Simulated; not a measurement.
Lu₂SiO₅: field gradients at two levels of theory

Cell: an entry of the Crystallography Open Database (COD), its atoms then relaxed with PBE in this cell.

```cif
data_Lu2SiO5
_symmetry_space_group_name_H-M 'P2_1/c'
_symmetry_Int_Tables_number 14
_cell_length_a 8.9870
_cell_length_b 6.7060
_cell_length_c 6.5951
_cell_angle_alpha 90.000
_cell_angle_beta 104.180
_cell_angle_gamma 90.000
loop_
_atom_site_label
_atom_site_type_symbol
_atom_site_symmetry_multiplicity
_atom_site_Wyckoff_symbol
_atom_site_fract_x
_atom_site_fract_y
_atom_site_fract_z
Lu1 Lu 4 e 0.5299 0.6226 0.2306
Lu5 Lu 4 e 0.1355 0.1398 0.4655
Si Si 4 e 0.2010 0.5939 0.4843
O13 O 4 e 0.1035 0.7935 0.4903
O17 O 4 e 0.2115 0.4345 0.6810
O21 O 4 e 0.3866 0.6410 0.5117
O25 O 4 e 0.1304 0.4407 0.2929
O29 O 4 e 0.3887 0.3806 0.0692
```

One atom of each set is listed.

First run. Level of theory: DFT, PBE, plane waves and PAW, scalar-relativistic, 420 eV cutoff, Γ-centred 3×4×4 k-points, Fermi–Dirac smearing 0.02 eV.

```tsv
site	V_zz (10²¹ V/m²)	η
Lu1	-27.0	0.20
Lu5	-19.86	0.99
Si	2.88	0.89
O13	5.94	0.57
O17	3.80	0.25
O21	3.81	0.64
O25	4.47	0.23
O29	1.02	0.84
```

Second run. The same atoms and settings, except that the functional is r2SCAN and the cutoff is 500 eV.

**Question.** Given the first result, estimate the second.

**Answer.** 

```csv
site,V_zz,η,change of V_zz
Lu1,-27.7,0.19,-0.68
Lu5,-20.4,1.00,-0.58
Si,2.93,0.90,+0.05
O13,5.81,0.59,-0.13
O17,3.80,0.26,0.00
O21,3.74,0.68,-0.07
O25,4.43,0.25,-0.04
O29,1.12,0.70,+0.10
```

The largest change of V_zz is on Lu1, from -27.0 to -27.7. In per cent, |V_zz| changes by +3 on Lu, +2 on Si, -2 to +10 on O (all sites that start above 0.5).

Without spin–orbit coupling the gradients at and beside Lu can be off by some per cent, at some sites by more.
For the first run: At this cell the principal stresses reach 5 GPa in size with PBE, which can matter for small gradients.
For the second run: The largest force is 0.3 eV/Å, so the atoms aren't at the calculated equilibrium and relaxing them would move these values.

Of two timed runs behind this (inputs of 32 atoms), the shorter took 69 s of wall time and the longer 3.3 min, on 4 threads of Intel Xeon 6975P-C (Granite Rapids). Launch command: `dft run input.yaml --threads 4 --pin off --max-ram 8192MiB --backend cpu --events-out ev --progress --plain --runs-dir out`. The hosts were shared, so the times are rough. The program was a development build.
